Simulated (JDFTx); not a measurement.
# Hf (P6_3/mmc) in JDFTx: further runs

One crystal, Hf, is run at these levels: r2SCAN; tasks: equation of state.

Program: JDFTx 1.7.0 (patched build). These are calculated values, not measurements. Logs are shortened: lines on timing, memory, paths and dates and some standing lists are left out, and cuts for length are marked. The log counts tension as positive stress, the text compression.

## 1. The crystal as given

Symmetry: P6_3/mmc, No. 194, hexagonal system. The conventional cell has a = 3.197 Å, b = 3.197 Å, c = 5.058 Å, α = 90.00°, β = 90.00°, γ = 120.00°. Hf (site symmetry -6m2) is surrounded by 12 Hf at 3.13 to 3.20 Å.

## 2. Equation of state, r2SCAN, 21.04 Å³/atom (volume scaled by 0.94)

Input file Hf.in:

```
lattice \
    5.9175694818    -2.9587847410     0.0000000000 \
    0.0000000000     5.1247655000     0.0000000000 \
    0.0000000000     0.0000000000     9.3627437437
coords-type Cartesian
ion Hf     2.9587847412     1.7082551665     7.0220578078 1
ion Hf    -0.0000000004     3.4165103335     2.3406859359 1

ion-species pseudo/Hf.upf
elec-cutoff 40 320
elec-ex-corr mgga-x-r2scan mgga-c-r2scan
kpoint-folding 4 4 2
elec-smearing Fermi 0.0018374661
elec-n-bands 34
electronic-SCF nIterations 100 energyDiffThreshold 1e-09
electronic-minimize nIterations 30 energyDiffThreshold 1e-7
forces-output-coords Cartesian

dump-name run.$VAR
dump End Ecomponents EigStats BandEigs Kpoints Forces Stress
```

Potentials or basis: SG15-PBE-1.2 with smoothed tails.

Launch:

```bash
jdftx -c 1 -i Hf.in -o Hf.out
```

Log:

```text
*************** JDFTx 1.7.0 (patched build) ***************

Input parsed successfully to the following command list (including defaults):
[... the input with its defaults ...]

---------- Setting up symmetries ----------

Found 24 point-group symmetries of the bravais lattice
Found 24 space-group symmetries with basis
Applied RMS atom displacement 3.73516e-10 bohrs to make symmetries exact.

---------- Initializing the Grid ----------
R =
[      5.91757     -2.95878            0  ]
[            0      5.12477            0  ]
[            0            0      9.36274  ]
unit cell volume = 283.936
G =
[    1.06178   0.613022         -0  ]
[          0    1.22604          0  ]
[          0         -0   0.671084  ]
Minimum fftbox size, Smin = [  48  48  76  ]
Chosen fftbox size, S = [  48  48  80  ]

---------- Initializing tighter grid for wavefunction operations ----------
R =
[      5.91757     -2.95878            0  ]
[            0      5.12477            0  ]
[            0            0      9.36274  ]
unit cell volume = 283.936
G =
[    1.06178   0.613022         -0  ]
[          0    1.22604          0  ]
[          0         -0   0.671084  ]
Minimum fftbox size, Smin = [  36  36  56  ]
Chosen fftbox size, S = [  36  36  56  ]

---------- Exchange Correlation functional ----------
Initialized LibXC exchange functional 'Re-regularized SCAN exchange by Furness et al'
Initialized LibXC correlation functional 'Re-regularized SCAN correlation by Furness et al'

---------- Setting up pseudopotentials ----------
Width of ionic core gaussian charges (only for fluid interactions / plotting) set to 0

Reading pseudopotential file 'pseudo/Hf.upf':
  'Hf' pseudopotential, 'PBE' functional
  Generated using ONCVPSP code by D. R. Hamann
  26 valence electrons, 0 orbitals, 8 projectors, 602 radial grid points, with lMax = 3
  Core radius for overlap checks: 2.66 bohrs.

Initialized 1 species with 2 total atoms.

Folded 1 k-points by 4x4x2 to 32 k-points.

---------- Setting up k-points, bands, fillings ----------
Reduced to 8 k-points under symmetry.
Computing the number of bands and number of electrons
Calculating initial fillings.
nElectrons:  52.000000   nBands: 34   nStates: 8

----- Setting up reduced wavefunction bases (one per k-point) -----
average nbasis = 3425.969 , ideal nbasis = 3430.872

---------- Setting up ewald sum ----------
Optimum gaussian width for ewald sums = 2.336031 bohr.
Real space sum over 1521 unit cells with max indices [  6  6  4  ]
Reciprocal space sum over 2057 terms with max indices [  5  5  8  ]

---------- Allocating electronic variables ----------
Initializing wave functions:  (No orbitals for LCAO)  bandwidth-limited random numbers

Setting the auxilliary hamiltonian equal to the subspace hamiltonian.

-------- Electronic minimization -----------
Will mix electronic and kinetic density at each iteration.
	FillingsUpdate:  mu: +2.438508727  nElectrons: 52.000000
	FillingsUpdate:  mu: -1.128082632  nElectrons: 52.000000
SCF: Cycle:  0   F: -416.807591363517986   dF: -9.887e+01   |Residual|: 1.984e+01   |deigs|: 3.294e+00
	FillingsUpdate:  mu: -0.890433541  nElectrons: 52.000000
SCF: Cycle:  1   F: -428.526385427727234   dF: -1.172e+01   |Residual|: 2.471e+01   |deigs|: 8.844e-01
	FillingsUpdate:  mu: -2.800925096  nElectrons: 52.000000
SCF: Cycle:  2   F: -409.896346978930580   dF: +1.863e+01   |Residual|: 5.384e+01   |deigs|: 2.149e+00
	FillingsUpdate:  mu: +1.105263327  nElectrons: 52.000000
SCF: Cycle:  3   F: -445.103278060717912   dF: -3.521e+01   |Residual|: 4.999e+00   |deigs|: 4.622e+00
	FillingsUpdate:  mu: +0.835117846  nElectrons: 52.000000
SCF: Cycle:  4   F: -445.423700488808322   dF: -3.204e-01   |Residual|: 9.180e+00   |deigs|: 5.790e-01
	FillingsUpdate:  mu: +0.972199312  nElectrons: 52.000000
SCF: Cycle:  5   F: -446.074784305904871   dF: -6.511e-01   |Residual|: 1.782e+00   |deigs|: 3.834e-01
	FillingsUpdate:  mu: +0.947643688  nElectrons: 52.000000
SCF: Cycle:  6   F: -446.125125216421168   dF: -5.034e-02   |Residual|: 1.590e+00   |deigs|: 6.693e-02
	FillingsUpdate:  mu: +0.907030488  nElectrons: 52.000000
SCF: Cycle:  7   F: -446.148287699742070   dF: -2.316e-02   |Residual|: 9.746e-01   |deigs|: 1.085e-01
	FillingsUpdate:  mu: +0.927048366  nElectrons: 52.000000
SCF: Cycle:  8   F: -446.182600899760246   dF: -3.431e-02   |Residual|: 4.394e-01   |deigs|: 7.108e-02
	FillingsUpdate:  mu: +0.919341678  nElectrons: 52.000000
SCF: Cycle:  9   F: -446.184367720460443   dF: -1.767e-03   |Residual|: 7.865e-02   |deigs|: 2.387e-02
	FillingsUpdate:  mu: +0.920017974  nElectrons: 52.000000
SCF: Cycle: 10   F: -446.184448531042108   dF: -8.081e-05   |Residual|: 5.578e-02   |deigs|: 1.823e-03
	FillingsUpdate:  mu: +0.921938322  nElectrons: 52.000000
SCF: Cycle: 11   F: -446.184823823981674   dF: -3.753e-04   |Residual|: 3.068e-02   |deigs|: 6.301e-03
	FillingsUpdate:  mu: +0.922121389  nElectrons: 52.000000
SCF: Cycle: 12   F: -446.184822897175366   dF: +9.268e-07   |Residual|: 2.589e-02   |deigs|: 4.916e-04
	FillingsUpdate:  mu: +0.922037306  nElectrons: 52.000000
SCF: Cycle: 13   F: -446.184827051820207   dF: -4.155e-06   |Residual|: 4.266e-03   |deigs|: 5.590e-04
	FillingsUpdate:  mu: +0.922001369  nElectrons: 52.000000
SCF: Cycle: 14   F: -446.184827393497585   dF: -3.417e-07   |Residual|: 3.056e-03   |deigs|: 1.843e-04
	FillingsUpdate:  mu: +0.922012351  nElectrons: 52.000000
SCF: Cycle: 15   F: -446.184827516581606   dF: -1.231e-07   |Residual|: 1.142e-03   |deigs|: 5.774e-05
	FillingsUpdate:  mu: +0.922033136  nElectrons: 52.000000
SCF: Cycle: 16   F: -446.184827549196882   dF: -3.262e-08   |Residual|: 9.486e-04   |deigs|: 7.362e-05
	FillingsUpdate:  mu: +0.922030044  nElectrons: 52.000000
SCF: Cycle: 17   F: -446.184827557692699   dF: -8.496e-09   |Residual|: 2.634e-04   |deigs|: 2.020e-05
	FillingsUpdate:  mu: +0.922029169  nElectrons: 52.000000
SCF: Cycle: 18   F: -446.184827559460757   dF: -1.768e-09   |Residual|: 3.644e-05   |deigs|: 5.364e-06
	FillingsUpdate:  mu: +0.922028330  nElectrons: 52.000000
SCF: Cycle: 19   F: -446.184827559771350   dF: -3.106e-10   |Residual|: 9.907e-05   |deigs|: 3.862e-06
	FillingsUpdate:  mu: +0.922028950  nElectrons: 52.000000
SCF: Cycle: 20   F: -446.184827559908854   dF: -1.375e-10   |Residual|: 2.670e-05   |deigs|: 2.833e-06
SCF: Converged (|Delta E|<1.000000e-09 for 2 iters).

Setting wave functions to eigenvectors of Hamiltonian

# Stress tensor in Cartesian coordinates [Eh/a0^3]:
[ -2.29661e-05            0            0  ]
[            0 -2.29661e-05            0  ]
[            0            0  5.24787e-05  ]

# Ionic positions in cartesian coordinates:
ion Hf   2.958784740866667   1.708255166666667   7.022057807774999 1
ion Hf  -0.000000000066667   3.416510333333334   2.340685935925000 1

# Forces in Cartesian coordinates:
force Hf  -0.000000000000000  -0.000000000000000   0.000000000000000 1
force Hf   0.000000000000000   0.000000000000000   0.000000000000000 1

# Energy components:
   Eewald =     -374.2031497061736900
       EH =       99.1147207343932877
     Eloc =     -237.6702176712027779
      Enl =      -85.2753925499567487
      Exc =      -37.3276787235890737
       KE =      189.1777725146003490
-------------------------------------
     Etot =     -446.1839454019287246
       TS =        0.0008821579801388
-------------------------------------
        F =     -446.1848275599088538

IonicMinimize: Iter:   0  F: -446.184827559908854  |grad|_K:  5.997e-36
IonicMinimize: Converged (|grad|_K<1.000000e-04).

Dumping 'run.eigStats' ...
	eMin: -1.423670 at state 0 ( [ +0.000000 +0.000000 +0.000000 ] spin 0 )
	HOMO: +0.906354 at state 2 ( [ +0.000000 +0.250000 +0.000000 ] spin 0 )
	mu  : +0.922029
	LUMO: +0.923305 at state 7 ( [ +0.250000 +0.250000 +0.500000 ] spin 0 )
	eMax: +1.259150 at state 2 ( [ +0.000000 +0.250000 +0.000000 ] spin 0 )
	HOMO-LUMO gap: +0.016951
	Optical gap  : +0.025934 at state 7 ( [ +0.250000 +0.250000 +0.500000 ] spin 0 )
Done!
[note: the HOMO, LUMO and gaps printed at the end count levels as full or empty at half filling, so they show a gap where a level is partly filled]
```

Run time: 2.3 min. Hardware: 1 thread of Intel Xeon Platinum 8488C (Sapphire Rapids), shared host; peak memory 0.15 GiB.

These settings aren't checked as converged: the numbers below hold their error.

Results:

```
Free energy            : -12141.3077 eV
Pressure               : -0.1 GPa
Band gap on the k mesh : none (metal or under the smearing width)
```

Caveat: the k mesh is coarse (spacing up to 0.63 Å⁻¹), so the values aren't converged; the potentials were made for another functional, which shifts forces and pressure.

## 3. Equation of state, r2SCAN, 21.49 Å³/atom (volume scaled by 0.96)

Input file Hf.in:

```
lattice \
    5.9592438794    -2.9796219397     0.0000000000 \
    0.0000000000     5.1608565870     0.0000000000 \
    0.0000000000     0.0000000000     9.4286807311
coords-type Cartesian
ion Hf     2.9796219400     1.7202855288     7.0715105484 1
ion Hf    -0.0000000003     3.4405710582     2.3571701828 1

ion-species pseudo/Hf.upf
elec-cutoff 40 320
elec-ex-corr mgga-x-r2scan mgga-c-r2scan
kpoint-folding 4 4 2
elec-smearing Fermi 0.0018374661
elec-n-bands 34
electronic-SCF nIterations 100 energyDiffThreshold 1e-09
electronic-minimize nIterations 30 energyDiffThreshold 1e-7
forces-output-coords Cartesian

dump-name run.$VAR
dump End Ecomponents EigStats BandEigs Kpoints Forces Stress
```

Potentials or basis: SG15-PBE-1.2 with smoothed tails.

Launch:

```bash
jdftx -c 1 -i Hf.in -o Hf.out
```

Wall time 2.3 min (1 thread of Intel Xeon Platinum 8488C (Sapphire Rapids), shared host); peak memory 0.15 GiB.

The run converged, but some of its settings lie outside the range that counts as converged, so its numbers aren't taken as properties of the crystal.

What came out:

```
Free energy            : -12141.3004 eV
Pressure               : -2.6 GPa
Band gap on the k mesh : none (metal or under the smearing width)
```

Caveat: the k mesh is coarse (spacing up to 0.63 Å⁻¹), so the values aren't converged; the potentials were made for another functional, which shifts forces and pressure.

## 4. Equation of state, r2SCAN, 21.93 Å³/atom (volume scaled by 0.98)

Input file Hf.in:

```
lattice \
    6.0003434118    -3.0001717060     0.0000000000 \
    0.0000000000     5.1964498262     0.0000000000 \
    0.0000000000     0.0000000000     9.4937081703
coords-type Cartesian
ion Hf     3.0001717062     1.7321499419     7.1202811277 1
ion Hf    -0.0000000004     3.4642998843     2.3734270426 1

ion-species pseudo/Hf.upf
elec-cutoff 40 320
elec-ex-corr mgga-x-r2scan mgga-c-r2scan
kpoint-folding 4 4 2
elec-smearing Fermi 0.0018374661
elec-n-bands 34
electronic-SCF nIterations 100 energyDiffThreshold 1e-09
electronic-minimize nIterations 30 energyDiffThreshold 1e-7
forces-output-coords Cartesian

dump-name run.$VAR
dump End Ecomponents EigStats BandEigs Kpoints Forces Stress
```

Launch:

```bash
jdftx -c 1 -i Hf.in -o Hf.out
```

It took 2.3 min on 1 thread of Intel Xeon Platinum 8488C (Sapphire Rapids), shared host; peak memory 0.18 GiB.

The run converged, but some of its settings lie outside the range that counts as converged, so its numbers aren't taken as properties of the crystal.

What came out:

```yaml
Free_energy: -12141.2803 eV
Pressure: -4.8 GPa
Band_gap_on_the_k_mesh: none (metal or under the smearing width)
```

Caveat: the k mesh is coarse (spacing up to 0.63 Å⁻¹), so the values aren't converged; the potentials were made for another functional, which shifts forces and pressure.

## 5. Equation of state, r2SCAN, 22.38 Å³/atom

Input file Hf.in:

```
lattice \
    6.0408875026    -3.0204437513     0.0000000000 \
    0.0000000000     5.2315620387     0.0000000000 \
    0.0000000000     0.0000000000     9.5578567931
coords-type Cartesian
ion Hf     3.0204437516     1.7438540127     7.1683925948 1
ion Hf    -0.0000000003     3.4877080260     2.3894641983 1

ion-species pseudo/Hf.upf
elec-cutoff 40 320
elec-ex-corr mgga-x-r2scan mgga-c-r2scan
kpoint-folding 4 4 2
elec-smearing Fermi 0.0018374661
elec-n-bands 34
electronic-SCF nIterations 100 energyDiffThreshold 1e-09
electronic-minimize nIterations 30 energyDiffThreshold 1e-7
forces-output-coords Cartesian

dump-name run.$VAR
dump End Ecomponents EigStats BandEigs Kpoints Forces Stress
```

Launch:

```bash
jdftx -c 1 -i Hf.in -o Hf.out
```

It took 5.5 min on 1 thread of Intel Xeon Platinum 8488C (Sapphire Rapids), shared host; peak memory 0.18 GiB.

These settings aren't checked as converged: the numbers below hold their error.

Results:

* Free energy: -12141.2477 eV
* Pressure: -6.9 GPa
* Band gap on the k mesh: none (metal or under the smearing width)

Caveat: the k mesh is coarse (spacing up to 0.62 Å⁻¹), so the values aren't converged; the potentials were made for another functional, which shifts forces and pressure.

## 6. Equation of state, r2SCAN, 23.28 Å³/atom (volume scaled by 1.04)

Input file Hf.in:

```
lattice \
    6.1203819807    -3.0601909903     0.0000000000 \
    0.0000000000     5.3004062762     0.0000000000 \
    0.0000000000     0.0000000000     9.6836324902
coords-type Cartesian
ion Hf     3.0601909906     1.7668020919     7.2627243677 1
ion Hf    -0.0000000003     3.5336041843     2.4209081226 1

ion-species pseudo/Hf.upf
elec-cutoff 40 320
elec-ex-corr mgga-x-r2scan mgga-c-r2scan
kpoint-folding 4 4 2
elec-smearing Fermi 0.0018374661
elec-n-bands 34
electronic-SCF nIterations 100 energyDiffThreshold 1e-09
electronic-minimize nIterations 30 energyDiffThreshold 1e-7
forces-output-coords Cartesian

dump-name run.$VAR
dump End Ecomponents EigStats BandEigs Kpoints Forces Stress
```

Potentials or basis: SG15-PBE-1.2 with smoothed tails.

Launch:

```bash
jdftx -c 1 -i Hf.in -o Hf.out
```

Wall time 8 min (1 thread of Intel Xeon Platinum 8488C (Sapphire Rapids), shared host); peak memory 0.18 GiB.

These settings aren't checked as converged: the numbers below hold their error.

Results:

```yaml
Free_energy: -12141.1506 eV
Pressure: -10.5 GPa
Band_gap_on_the_k_mesh: none (metal or under the smearing width)
```

Caveat: the k mesh is coarse (spacing up to 0.61 Å⁻¹), so the values aren't converged; the potentials were made for another functional, which shifts forces and pressure.

## 7. Equation of state, r2SCAN

No new run: the results of the series are fitted here.

The run converged, but some of its settings lie outside the range that counts as converged, so its numbers aren't taken as properties of the crystal.

What came out:

```yaml
Equilibrium_volume: "21.03 Å³/atom (rough: see the caveat)"
Bulk_modulus_at_fixed_shape_and_positions: 121 GPa (rough)
```

Caveat: the k mesh is coarse (spacing up to 0.62 Å⁻¹), so the values aren't converged; the minimum lies near or beyond the end of the volumes run; the cell was scaled at fixed shape and fractional positions, which overstates the stiffness of a crystal with free parameters, most of all of layers and chains; the potentials were made for another functional, which shifts forces and pressure.

## 8. For comparison

An earlier run on the cell as given: functional PBEsol; potentials or basis PseudoDojo-SR-PBEsol-0.4.1-standard with smoothed tails; cutoff 789 eV; density cutoff 6313 eV; k mesh 10 × 10 × 5; occupations fermi-dirac, width 0.05 eV; no spin polarisation.

- Pressure: -3.6 GPa
- Band gap on the k mesh: none (metal or under the smearing width)
